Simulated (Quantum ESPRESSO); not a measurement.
# LiBr (Fm-3m) in Quantum ESPRESSO: a series of runs, part 2 of 2

Quantum ESPRESSO 7.5. The steps go on from the part before.

## 4. Dielectric tensor, PBEsol

The input, pw.in:

```
&CONTROL
  calculation = 'scf'
  prefix = 'pwscf'
  outdir = './tmp'
  pseudo_dir = './pseudo'
  tprnfor = .true.
  tstress = .true.
  disk_io = 'low'
/
&SYSTEM
  ibrav = 0
  nat = 2
  ntyp = 2
  ecutwfc = 74
  nbnd = 10
  occupations = 'smearing'
  smearing = 'fd'
  degauss = 0.00367493
/
&ELECTRONS
  conv_thr = 4d-10
  electron_maxstep = 120
  mixing_beta = 0.5
/
ATOMIC_SPECIES
Br    79.9040 Br.upf
Li     6.9400 Li.upf
CELL_PARAMETERS angstrom
   0.0000000000    2.7506500000    2.7506500000
   2.7506500000    0.0000000000    2.7506500000
   2.7506500000    2.7506500000    0.0000000000
ATOMIC_POSITIONS crystal
Br     0.5000000000    0.5000000000    0.5000000000
Li     0.0000000000    0.0000000000    0.0000000000
K_POINTS automatic
6 6 6 0 0 0
```

The input, scf2.in:

```
&CONTROL
  calculation = 'scf'
  prefix = 'pwscf'
  outdir = './tmp'
  pseudo_dir = './pseudo'
  tprnfor = .true.
  tstress = .true.
  disk_io = 'low'
/
&SYSTEM
  ibrav = 0
  nat = 2
  ntyp = 2
  ecutwfc = 74
  nbnd = 10
  occupations = 'fixed'
/
&ELECTRONS
  conv_thr = 1d-13
  electron_maxstep = 120
  mixing_beta = 0.5
  startingpot = 'file'
  startingwfc = 'file'
/
ATOMIC_SPECIES
Br    79.9040 Br.upf
Li     6.9400 Li.upf
CELL_PARAMETERS angstrom
   0.0000000000    2.7506500000    2.7506500000
   2.7506500000    0.0000000000    2.7506500000
   2.7506500000    2.7506500000    0.0000000000
ATOMIC_POSITIONS crystal
Br     0.5000000000    0.5000000000    0.5000000000
Li     0.0000000000    0.0000000000    0.0000000000
K_POINTS automatic
6 6 6 0 0 0
```

The input, ph.in:

```
dielectric of LiBr
&INPUTPH
  prefix = 'pwscf'
  outdir = './tmp'
  tr2_ph = 1d-18
  fildyn = 'dyn'
  niter_ph = 90
  alpha_mix(1) = 0.7
  epsil = .true.
  trans = .false.
  zeu = .true.
/
0.0000000000 0.0000000000 0.0000000000
```

Potentials or basis: PseudoDojo 0.4.1 SR PBEsol standard.

Started as:

```bash
> OMP_NUM_THREADS=1 pw.x -in pw.in > pw.out
> OMP_NUM_THREADS=1 pw.x -in scf2.in > scf2.out
> OMP_NUM_THREADS=1 ph.x -in ph.in > ph.out
```

pw.out:

```text
This program is part of the open-source Quantum ESPRESSO suite
     for quantum simulation of materials; please cite
[... 9 lines left out ...]
     --------------------
     sticks:   dense  smooth     PW     G-vecs:    dense   smooth      PW
     Sum        1099    1099    313                24045    24045    3839

     Using Slab Decomposition

     bravais-lattice index     =            0
     lattice parameter (alat)  =       7.3510  a.u.
     unit-cell volume          =     280.8876 (a.u.)^3
     number of atoms/cell      =            2
     number of atomic types    =            2
     number of electrons       =        10.00
     number of Kohn-Sham states=           10
     kinetic-energy cutoff     =      74.0000  Ry
     charge density cutoff     =     296.0000  Ry
     scf convergence threshold =      4.0E-10
     mixing beta               =       0.5000
     number of iterations used =            8  plain     mixing
     Exchange-correlation= PBESOL
                           (   1   4  10   8   0   0   0)

     celldm(1)=   7.351047  celldm(2)=   0.000000  celldm(3)=   0.000000
     celldm(4)=   0.000000  celldm(5)=   0.000000  celldm(6)=   0.000000

[... 8 lines left out ...]
               b(3) = (  0.707107  0.707107 -0.707107 )

     PseudoPot. # 1 for Br read from file:
     Br.upf
     Pseudo is Norm-conserving + core correction, Zval =  7.0
     Generated using ONCVPSP code by D. R. Hamann
     Using radial grid of 1098 points,  6 beta functions with:
                l(1) =   0
                l(2) =   0
                l(3) =   1
                l(4) =   1
                l(5) =   2
                l(6) =   2
[... 62 lines left out ...]
     estimated scf accuracy    <       0.00872705 Ry
[... 36 lines left out ...]
     iteration #  7     ecut=    74.00 Ry     beta= 0.50
     Davidson diagonalization with overlap
     ethr =  8.89E-12,  avg # of iterations =  2.4

     End of self-consistent calculation

          k = 0.0000 0.0000 0.0000 (  2975 PWs)   bands (ev):

   -41.7577 -11.5265   1.9335   1.9335   1.9335   6.6983  12.3407  12.3407
    12.3408  14.1208

          k = 0.1179 0.1179-0.1179 (  2996 PWs)   bands (ev):
[... 31 lines left out ...]
   -41.7566 -11.0517  -0.5708   0.8342   1.6462   8.4052  10.3162  10.4434
    12.2083  15.1763

          k = 0.0000-0.2357 0.2357 (  3000 PWs)   bands (ev):

   -41.7570 -11.2617   0.2934   1.1972   1.8816   8.3398  10.7822  10.9032
    11.3197  13.3691

          k = 0.4714 0.0000-0.0000 (  3042 PWs)   bands (ev):
[... 11 lines left out ...]
   -41.7563 -10.9136  -0.3021  -0.2016   1.2515   8.5945  11.1753  11.4556
    11.8397  14.2559

          k =-0.7071 0.0000 0.0000 (  3026 PWs)   bands (ev):

   -41.7562 -10.8603  -0.9926   0.7814   0.7814   8.0921   8.8881  13.4150
    14.2917  14.2918

          k =-0.2357-0.4714 0.7071 (  3021 PWs)   bands (ev):
[... 6 lines left out ...]
   -41.7563 -10.9136  -0.5133   0.1392   1.0883   9.4894   9.7478  11.5446
    11.9003  15.0668

          k =-0.7071 0.2357 0.0000 (  3022 PWs)   bands (ev):

   -41.7562 -10.8639  -0.6404   0.2205   0.7781   9.0076  10.1038  11.6493
    12.3432  14.9581

     the Fermi energy is     5.3241 ev

!    total energy              =     -45.96896006 Ry
     estimated scf accuracy    <          3.2E-10 Ry
     smearing contrib. (-TS)   =      -0.00000000 Ry
     internal energy E=F+TS    =     -45.96896006 Ry

     The total energy is F=E-TS. E is the sum of the following terms:
     one-electron contribution =      -8.87070049 Ry
     hartree contribution      =       6.49819048 Ry
     xc contribution           =     -13.61450789 Ry
     ewald contribution        =     -29.98194216 Ry

     convergence has been achieved in   7 iterations

     Forces acting on atoms (cartesian axes, Ry/au):

     atom    1 type  1   force =     0.00000000    0.00000000   -0.00000000
     atom    2 type  2   force =    -0.00000000    0.00000000   -0.00000000

     Total force =     0.000000     Total SCF correction =     0.000000

     Computing stress (Cartesian axis) and pressure

          total   stress  (Ry/bohr**3)                   (kbar)     P=      -13.05
  -0.00008872  -0.00000000  -0.00000000          -13.05       -0.00       -0.00
  -0.00000000  -0.00008872  -0.00000000           -0.00      -13.05       -0.00
  -0.00000000  -0.00000000  -0.00008872           -0.00       -0.00      -13.05

=------------------------------------------------------------------------------=
   JOB DONE.
=------------------------------------------------------------------------------=
```

Run time: 95 s. Hardware: 1 thread of Intel Xeon Platinum 8259CL at 2.50GHz (Skylake/Cascade Lake), shared host; peak memory 0.09 GiB.

Results:

```yaml
Free_energy: -625.4396 eV
Pressure: -1.3 GPa
Band_gap_on_the_k_mesh: 4.76 eV, direct
Electronic_dielectric_tensor_diagonal: 3.51
Born_charges_mean_of_the_diagonal: Br -1.25; Li +1.23 e
```

Levels at points of the mesh, in eV from the valence-band top:
```csv
k point,band 1,band 2,band 3,band 4,band 5,band 6,band 7,band 8,band 9,band 10
"(0.00, 0.00, 0.00)",-43.69,-13.46,0.00,0.00,0.00,4.76,10.41,10.41,10.41,12.19
"(0.00, 0.00, -0.50)",-43.69,-12.99,-2.92,-0.27,-0.27,5.47,8.04,8.04,11.65,13.87
"(0.00, -0.50, -0.50)",-43.69,-12.79,-2.93,-1.15,-1.15,6.16,6.95,11.48,12.36,12.36
```

Electronic dielectric tensor:
```
3.51 0.00 0.00
0.00 3.51 0.00
0.00 0.00 3.51
```

Born effective charge tensors (e):
atom 1, Br
```
-1.25  0.00  0.00
 0.00 -1.25  0.00
 0.00  0.00 -1.25
```
atom 2, Li
```
1.23 0.00 0.00
0.00 1.23 0.00
0.00 0.00 1.23
```

Caveat: on a mesh that holds Γ this program's dielectric tensor can be off by some percent beyond the error of the mesh. As with any semilocal functional, this PBEsol gap is likely too small.

## 5. Summary

| k mesh | mesh quality | gap on the mesh (eV) | pressure (GPa) |
| --- | --- | --- | --- |
| 2 × 2 × 2 | coarse | 4.66 | 4.1 |
| 4 × 4 × 4 | coarse | 4.76 | -1.2 |
| 6 × 6 × 6 | not flagged | 4.76 | -1.3 |

Alike in all rows: task dielectric tensor; level PBEsol; potentials or basis PseudoDojo 0.4.1 SR PBEsol standard; no spin polarisation; cell as given; cutoff (eV) 1007; smearing fermi-dirac 0.05 eV.

Caveats: some runs use coarse meshes; on a mesh that holds Γ this program's dielectric tensor can be off by some percent beyond the error of the mesh (some runs); the cell is more than 3 GPa from zero pressure, which shifts response properties (some runs).

Absolute energies hang on the potentials; compare differences alone.
